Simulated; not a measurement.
Relaxed structure of ethylene glycol on the (101) surface of Sn, one molecule per 58.7 Å² (the molecule's atoms stand last):

```yaml
crystal:
  lattice:
    - [9.76992, 0.00000, 0.00000]
    - [-3.25664, 6.01076, 0.00000]
    - [0.00000, 0.00000, 25.91226]
  atoms:
    - { symbol: Sn, position: [0.09785, 0.29355, 0.30873] }
    - { symbol: Sn, position: [0.09785, 0.79355, 0.30873] }
    - { symbol: Sn, position: [0.43118, 0.29355, 0.30873] }
    - { symbol: Sn, position: [0.43118, 0.79355, 0.30873] }
    - { symbol: Sn, position: [0.76452, 0.29355, 0.30873] }
    - { symbol: Sn, position: [0.76452, 0.79355, 0.30873] }
    - { symbol: Sn, position: [0.20571, 0.61682, 0.40631] }
    - { symbol: Sn, position: [0.20304, 0.11386, 0.40656] }
    - { symbol: Sn, position: [0.53662, 0.61076, 0.40642] }
    - { symbol: Sn, position: [0.53894, 0.11470, 0.40638] }
    - { symbol: Sn, position: [0.87259, 0.61850, 0.40602] }
    - { symbol: Sn, position: [0.87454, 0.11540, 0.40618] }
    - { symbol: Sn, position: [0.31255, 0.93573, 0.50432] }
    - { symbol: Sn, position: [0.31073, 0.43487, 0.50453] }
    - { symbol: Sn, position: [0.64701, 0.93467, 0.50246] }
    - { symbol: Sn, position: [0.64479, 0.43464, 0.50397] }
    - { symbol: Sn, position: [0.98009, 0.93414, 0.50604] }
    - { symbol: Sn, position: [0.97881, 0.43919, 0.50315] }
    - { symbol: O, position: [0.71620, 0.94903, 0.64202] }
    - { symbol: C, position: [0.87873, 0.10813, 0.64238] }
    - { symbol: C, position: [0.96706, 0.98194, 0.65469] }
    - { symbol: O, position: [0.92918, 0.80430, 0.61870] }
    - { symbol: H, position: [0.66579, 0.99066, 0.61494] }
    - { symbol: H, position: [0.91500, 0.18845, 0.60423] }
    - { symbol: H, position: [0.90369, 0.23872, 0.67146] }
    - { symbol: H, position: [0.09305, 0.09290, 0.65192] }
    - { symbol: H, position: [0.93981, 0.91492, 0.69431] }
    - { symbol: H, position: [0.81576, 0.73198, 0.61561] }
```

These are results of an electronic-structure code, DFT PBE+D3(BJ), scalar-relativistic, plane waves, PAW, not measurements. Cutoff 420 eV; k points 2×3×1 on the computed 28-atom cell (Γ-centred); Gaussian smearing, width 0.10 eV; no spin polarisation. The cell repeats along c with a dipole correction in the vacuum.

The slab and the molecular layer are also computed alone at these places.

Question: How does the adsorption energy per molecule split into interaction and deformation?

Answer: E_ads = -0.416 eV: interaction of the rigid parts -0.410 eV, deformation of the slab +0.013 eV, deformation of the molecule with its lateral interactions -0.020 eV.

Question: How much charge moves across the plane at z = 14.38 Å, midway between slab and molecule?

Answer: No net charge (under 0.01 e); half the integral of |Δρ| is 0.23 e.

Question: How does the density difference (whole less rigid parts, positive where electrons gather), summed over the plane, run along c?

Answer: (z (Å), Δρ (e/Å)): (6.05, 0.001), (6.19, 0.001), (6.48, 0.002), (6.62, 0.002), (6.91, 0.001), (7.05, 0.001), (7.34, -0.001), (7.49, -0.002), (7.77, -0.003), (7.92, -0.004), (8.06, -0.003), (8.35, -0.001), (8.49, 0.001), (8.78, 0.004), (8.93, 0.004), (9.21, 0.002), (9.36, 0.000), (9.65, -0.004), (9.79, -0.004), (10.08, -0.002), (10.22, 0.000), (10.36, 0.001), (10.65, 0.002), (10.80, 0.003), (11.08, 0.004), (11.23, 0.002), (11.52, -0.004), (11.66, -0.006), (11.95, -0.006), (12.09, -0.003), (12.24, 0.002), (12.52, 0.009), (12.67, 0.010), (12.96, 0.010), (13.10, 0.012), (13.39, 0.011), (13.53, 0.007), (13.82, -0.005), (13.96, -0.007), (14.25, 0.005), (14.40, 0.016), (14.54, 0.026), (14.83, 0.039), (14.97, 0.038), (15.26, 0.021), (15.40, 0.004), (15.69, -0.035), (15.84, -0.036), (16.12, -0.006), (16.27, -0.006), (16.41, -0.011), (16.70, -0.029), (16.84, -0.027), (17.13, -0.008), (17.27, -0.003), (17.56, 0.000), (17.71, -0.001), (17.99, -0.004), (18.14, -0.005), (18.43, -0.004), (18.57, -0.004), (18.71, -0.003), (19.00, -0.002), (19.15, -0.001), (19.43, -0.001), (19.58, -0.001), (19.87, 0.000), (20.01, 0.000), (20.30, 0.000), (20.44, 0.000)

The reference crystal is a form of Sn, which isn't its usual structure.

Wall times, where recorded: PBE+D3(BJ) cell relaxation, 2.8 s; PBE+D3(BJ) single point (3 runs, 10 to 28 atoms), 6.6 to 46 s each; PBE+D3(BJ) relaxation (4 runs, 10 to 28 atoms), 35 s to 13 min each. They ran on 4 threads of various AMD EPYC, Arm Neoverse and Intel Xeon processors. Launch command of the longest: `dft run input.yaml --threads 4 --pin off --max-ram 10240MiB --backend cpu --events-out ev --progress --plain --runs-dir out`. This isn't a like-for-like benchmark. The hosts were shared, and the program was a development build.
